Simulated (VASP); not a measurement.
# TiNi (P2_1/m) in VASP: notebook, part 2 of 2

VASP 6.6.1. Earlier steps stand in the parts before.

### 5 Single point, PBEsol, collinear spin, typed start

This run uses another cell than the first one, of 13.69 Å³/atom, 1.031 times its volume.

Input file INCAR:

```
SYSTEM = TiNi
  PREC = Accurate
  ENCUT = 520
  EDIFF = 1E-6
  ISMEAR = 0
  SIGMA = 0.1
  LREAL = .False.
  LASPH = .True.
  NELM = 150
  ALGO = Normal
  ISIF = 2
  LWAVE = .False.
  LCHARG = .True.
  ISPIN = 2
  MAGMOM = 0 0 2 2
  LORBIT = 11
  LMAXMIX = 4
  GGA = PS
  LELF = .True.
  LVHAR = .True.
  NBANDS = 34
```

Input file KPOINTS:

```
regular mesh
0
Gamma
  6 4 4
  0 0 0
```

Input file POSCAR:

```
TiNi
1.0
    2.8840018728      0.0000000000      0.0000000000
    0.0000000000      4.1100000000      0.0000000000
   -0.6573051904      0.0000000000      4.6184602290
Ti Ni
2 2
Direct
    0.4390000000      0.7500000000      0.7330000000
    0.5610000000      0.2500000000      0.2670000000
    0.0340000000      0.7500000000      0.1700000000
    0.9660000000      0.2500000000      0.8300000000
```

Potentials or basis: VASP PAW PBE potentials, release 64 (Ti_sv, Ni).

Command:

```sh
cat potpaw_PBE.64/Ti_sv/POTCAR potpaw_PBE.64/Ni/POTCAR > POTCAR
mpirun -np 1 vasp_std > vasp.out
```

OUTCAR:

```text
SYSTEM = TiNi
   PREC = Accurate
   ENCUT = 520
   EDIFF = 1E-6
   ISMEAR = 0
   LREAL = .False.
   LASPH = .True.
   NELM = 150
   ISIF = 2
   ISPIN = 2
   LORBIT = 11
   GGA = PS

 ion  position               nearest neighbor table
   1  0.439  0.750  0.733-   3 2.47   3 2.49   4 2.54   4 2.54   4 2.56   4 2.56   3 2.72
   2  0.561  0.250  0.267-   4 2.47   4 2.49   3 2.54   3 2.54   3 2.56   3 2.56   4 2.72
   3  0.034  0.750  0.170-   1 2.47   1 2.49   2 2.54   2 2.54   2 2.56   2 2.56   4 2.59   4 2.59
                             1 2.72
   4  0.966  0.250  0.830-   2 2.47   2 2.49   1 2.54   1 2.54   1 2.56   1 2.56   3 2.59   3 2.59
                             2 2.72

  LATTYP: Found a simple monoclinic cell.
 ALAT       =     2.8840018728
 B/A-ratio  =     1.4251030968
 C/A-ratio  =     1.6175440259
 COS(beta)  =    -0.1409014342

  Lattice vectors:

 A1 = (   2.8840018728,   0.0000000000,   0.0000000000)
 A2 = (   0.0000000000,   4.1100000000,   0.0000000000)
 A3 = (  -0.6573051904,   0.0000000000,   4.6184602290)

Analysis of symmetry for initial positions (statically):
=====================================================================
 Subroutine PRICEL returns:
 Original cell was already a primitive cell.

 Routine SETGRP: Setting up the symmetry group for a
 simple monoclinic supercell.

 Subroutine GETGRP returns: Found  4 space group operations
 (whereof  2 operations were pure point group operations)
 out of a pool of  4 trial point group operations.

The static configuration has the point symmetry S_2 .
 The point group associated with its full space group is C_2h.

Analysis of symmetry for dynamics (positions and initial velocities):
=====================================================================
 Subroutine PRICEL returns:
 Original cell was already a primitive cell.

 Routine SETGRP: Setting up the symmetry group for a
 simple monoclinic supercell.

 Subroutine GETGRP returns: Found  4 space group operations
 (whereof  2 operations were pure point group operations)
 out of a pool of  4 trial point group operations.

The dynamic configuration has the point symmetry S_2 .
 The point group associated with its full space group is C_2h.

Analysis of structural, dynamic, and magnetic symmetry:
=====================================================================
 Subroutine PRICEL returns:
 Original cell was already a primitive cell.

 Routine SETGRP: Setting up the symmetry group for a
 simple monoclinic supercell.

 Subroutine GETGRP returns: Found  4 space group operations
 (whereof  2 operations were pure point group operations)
 out of a pool of  4 trial point group operations.

The overall configuration has the point symmetry S_2 .
 The point group associated with its full space group is C_2h.

 Subroutine INISYM returns: Found  4 space group operations
 (whereof  2 operations are pure point group operations),
 and found     1 'primitive' translations

----------------------------------------------------------------------------------------

                                     Primitive cell

  volume of cell :      54.7438

  direct lattice vectors                    reciprocal lattice vectors
     2.884001873  0.000000000  0.000000000     0.346740413  0.000000000  0.049348541
     0.000000000  4.110000000  0.000000000     0.000000000  0.243309002  0.000000000
    -0.657305190  0.000000000  4.618460229     0.000000000  0.000000000  0.216522380
[... 92 lines left out ...]
   IBRION =     -1    ionic relax: 0-MD 1-quasi-New 2-CG
   NFREE  =      0    steps in history (QN), initial steepest desc. (CG)
   ISIF   =      2    stress and relaxation
   ISYM   =      2    0-nonsym 1-usesym 2-fastsym
   POTIM  = 0.5000    time-step for ionic-motion
   TEBEG  =    0.0;   TEEND  =   0.0 temperature during run
   PSTRESS=    0.0 pullay stress
   NELECT =      44.0000    total number of electrons
   NUPDOWN=      -1.0000    fix difference up-down
   EMIN   =  10.00;   EMAX   =-10.00  energy-range for DOS
   EFERMI =   0.00;   METHOD = LEGACY
   ISMEAR =     0;   SIGMA  =   0.10  broadening in eV -4-tet -1-fermi 0-gaus
   EFERMI_NEDOS =   21; number of points for ismear=-14 and -15
   IALGO  =     38    algorithm
   IMIX   =      4    mixing-type and parameters
     AMIX     =   0.40;   BMIX     =  1.00
     AMIX_MAG =   1.60;   BMIX_MAG =  1.00
  volume/ion in A,a.u.               =      13.69        92.36
  Fermi-wavevector in a.u.,A,eV,Ry     =   1.522115  2.876381 31.522451  2.316835
  Thomas-Fermi vector in A             =   2.630738
   LORBIT       =     11    0 simple, 1 ext, 2 COOP (PROOUT), +10 PAW based schemes
   GGA     = PS    functional components
   LHFCALC =     F    Hartree Fock is set to
   AEXX    =    0.0000 exact exchange contribution
   IVDW    =     0    specifies the selected vdW correction
   LEPSILON=     F    determine dielectric tensor
   LRPA    =     F    only Hartree local field effects (RPA)
 spin polarized calculation
 Gauss-broadening in eV      SIGMA  =   0.10
  energy-cutoff  :      520.00
  volume of cell :       54.74
 maximum number of plane-waves:      1488
 NGX is ok and might be reduce to    24
   NGX = 11   NGY = 15   NGZ = 17

 number of electron      44.0000018 magnetization      -0.0005508

 number of electron      44.0000018 magnetization       0.0003333

 Free energy of the ion-electron system (eV)
  ---------------------------------------------------
  ext. energy  EPLUGINS =         0.00000000
  ---------------------------------------------------
  free energy    TOTEN  =       -30.53365138 eV

  energy without entropy =      -30.52644198  energy(sigma->0) =      -30.53004668

 E-fermi :   9.0838     XC(G=0): -12.4855

 val. band max:        9.0699302261   @ k =   0.0000   0.5000   0.5000
 cond. band min:       9.0873320779   @ k =  -0.1667   0.0000   0.2500
 fundamental gap:      0.0174018518
 Fermi energy:         9.0838242002

 spin component 1

 k-point     1 :       0.0000    0.0000    0.0000
  band No.  band energies     occupation
      1     -47.8266      1.00000
      2     -47.7885      1.00000
      3     -24.2260      1.00000
      4     -24.2228      1.00000
      5     -24.0772      1.00000
      6     -24.0320      1.00000
[... 877 lines left out ...]
     33      17.3862      0.00000
     34      19.1680      0.00000

 [... further k-points ...]

 spin component 2

 k-point     1 :       0.0000    0.0000    0.0000
  band No.  band energies     occupation
      1     -47.8266      1.00000
      2     -47.7885      1.00000
      3     -24.2259      1.00000
      4     -24.2228      1.00000
      5     -24.0772      1.00000
      6     -24.0320      1.00000
[... 877 lines left out ...]
     33      17.3863      0.00000
     34      19.1681      0.00000

 [... further k-points ...]

------------------------ aborting loop because EDIFF is reached ----------------------------------------

  FORCE on cell =-STRESS in cart. coord.  units (eV):
  Direction    XX          YY          ZZ          XY          YZ          ZX
  --------------------------------------------------------------------------------------
  -------------------------------------------------------------------------------------
  Total       -1.2672500     -1.8786511     -1.3502537      0.0000000      0.0000000      0.4822523
  in kB      -37.0884185    -54.9822027    -39.5176766      0.0000000      0.0000000     14.1140065
  external PRESSURE =     -43.8627659 kB  Pullay stress =       0.0000000 kB

 VOLUME and BASIS-vectors are now :
 -----------------------------------------------------------------------------
  energy-cutoff  :      520.00
  volume of cell :       54.74
      direct lattice vectors                 reciprocal lattice vectors
     2.884001873  0.000000000  0.000000000     0.346740413  0.000000000  0.049348541
     0.000000000  4.110000000  0.000000000     0.000000000  0.243309002  0.000000000
    -0.657305190  0.000000000  4.618460229     0.000000000  0.000000000  0.216522380

 POSITION                                       TOTAL-FORCE (eV/Angst)
 -----------------------------------------------------------------------------------
      0.78427      3.08250      3.38533        -0.157717     -0.000000     -0.599914
      1.44242      1.02750      1.23313         0.157717      0.000000      0.599914
     -0.01369      3.08250      0.78514         0.080079      0.000000      0.183027
      2.24038      1.02750      3.83332        -0.080079     -0.000000     -0.183027
 -----------------------------------------------------------------------------------
    total drift:                                0.000000     -0.000000     -0.000000

  FREE ENERGIE OF THE ION-ELECTRON SYSTEM (eV)
  ---------------------------------------------------
  free  energy   TOTEN  =       -30.5336513764 eV

  energy  without entropy=      -30.5264419811  energy(sigma->0) =      -30.53004668

 total charge

# of ion       s       p       d       tot
------------------------------------------
    1        2.238   6.158   1.862  10.259
    2        2.238   6.158   1.862  10.259
    3        0.590   0.527   8.314   9.431
    4        0.590   0.527   8.314   9.431
--------------------------------------------------
tot          5.657  13.371  20.352  39.380

 magnetization (x)

# of ion       s       p       d       tot
------------------------------------------
    1        0.000   0.000   0.000   0.000
    2        0.000   0.000   0.000   0.000
    3       -0.000   0.000   0.000   0.000
    4       -0.000   0.000   0.000   0.000
--------------------------------------------------
tot          0.000   0.000   0.000   0.000
```

OSZICAR:

```text
N       E                     dE             d eps       ncg     rms          rms(c)
DAV:   1     0.442857195792E+03    0.44286E+03   -0.20577E+04  5736   0.173E+03
DAV:   2     0.172622280857E+02   -0.42559E+03   -0.40937E+03  5738   0.441E+02
DAV:   3    -0.308125651792E+02   -0.48075E+02   -0.46220E+02  8452   0.142E+02
DAV:   4    -0.348724708992E+02   -0.40599E+01   -0.39904E+01  8056   0.346E+01
DAV:   5    -0.350322281911E+02   -0.15976E+00   -0.15971E+00  7320   0.597E+00    0.236E+01
DAV:   6    -0.334799136047E+02    0.15523E+01   -0.38205E+01  6558   0.722E+01    0.163E+01
DAV:   7    -0.330308164711E+02    0.44910E+00   -0.26060E+01  7912   0.559E+01    0.216E+01
DAV:   8    -0.306431817120E+02    0.23876E+01   -0.91756E+00  7606   0.373E+01    0.364E+00
DAV:   9    -0.305280221157E+02    0.11516E+00   -0.59379E-01  7918   0.841E+00    0.159E+00
DAV:  10    -0.305335807845E+02   -0.55587E-02   -0.94351E-02  6966   0.204E+00    0.124E+00
DAV:  11    -0.305363603859E+02   -0.27796E-02   -0.14739E-02  7662   0.111E+00    0.562E-01
DAV:  12    -0.305348498639E+02    0.15105E-02   -0.25243E-03  7294   0.491E-01    0.342E-01
DAV:  13    -0.305338423162E+02    0.10075E-02   -0.11975E-03  8034   0.337E-01    0.142E-01
DAV:  14    -0.305336487086E+02    0.19361E-03   -0.35194E-04  8210   0.175E-01    0.265E-02
DAV:  15    -0.305336513875E+02   -0.26788E-05   -0.46235E-05  6546   0.495E-02    0.120E-02
DAV:  16    -0.305336513764E+02    0.11032E-07   -0.12349E-06  4580   0.107E-02
   1 F= -.30533651E+02 E0= -.30530047E+02  d E =-.720940E-02  mag=    -0.0003
```

stdout:

```text
POSCAR found type information on POSCAR TiNi
 POSCAR found :  2 types and       4 ions
 scaLAPACK will be used
 -----------------------------------------------------------------------------
|                                                                             |
|                                                                             |
|     You enforced a specific xc type in the INCAR file but a different       |
|     I HOPE YOU KNOW WHAT YOU ARE DOING!                                     |
|                                                                             |
 -----------------------------------------------------------------------------

 LDA part: xc-table for (Slater+PW92), standard interpolation
 POSCAR, INCAR and KPOINTS ok, starting setup
 FFT: planning ... GRIDC
 FFT: planning ... GRID_SOFT
 FFT: planning ... GRID
 WAVECAR not read
 entering main loop
```

Wall time 68 s (1 thread of Intel Xeon 6975P-C (Granite Rapids), shared host); peak memory 0.25 GiB.

Results:

```
Free energy                                           : -30.5337 eV
Pressure                                              : -4.4 GPa
Largest force                                         : 0.620 eV/Å
Band gap on the k mesh                                : none (metal or under the smearing width)
Net moment                                            : 0.00 μB per cell
Valence electrons inside the program's atomic spheres : Ti 10.26; Ni 9.43
```

Forces on the atoms (eV/Å):
```
Ti  -0.158  0.000 -0.600
Ti   0.158  0.000  0.600
Ni   0.080  0.000  0.183
Ni  -0.080  0.000 -0.183
```

Stress tensor (GPa, compression positive):
```
-3.71  0.00  1.41
 0.00 -5.50  0.00
 1.41  0.00 -3.95
```

Caveat: the k mesh is coarse (spacing up to 0.38 Å⁻¹), so the values aren't converged; the starting moments collapsed, and a magnetic state may lie lower; the PAW data sets were made with another functional, which shifts forces and pressure a little.

### 6 Summary

```tsv
task	cell	k mesh	cutoff (eV)	gap on the mesh (eV)	pressure (GPa)	largest force (eV/Å)
single point	P2_1/m, 13.27 Å³/atom	14 × 10 × 10	520	none	-0.1	-
single point	P2_1/m, 13.22 Å³/atom	8 × 6 × 4	520	none	-0.2	0.04
relaxation of cell and atoms	relaxed	8 × 6 × 4	600	none	0.0	0.04
```

Alike in all rows: level PBEsol; potentials or basis VASP PAW PBE potentials, release 64 (Ti_sv, Ni); no spin polarisation; smearing gaussian 0.1 eV.

Caveats: the PAW data sets were made with another functional, which shifts forces and pressure a little; the relaxation stopped at a loose force limit of 0.05 eV/Å, so its end isn't a converged minimum (some runs).

Absolute energies hang on the potentials; compare differences alone.
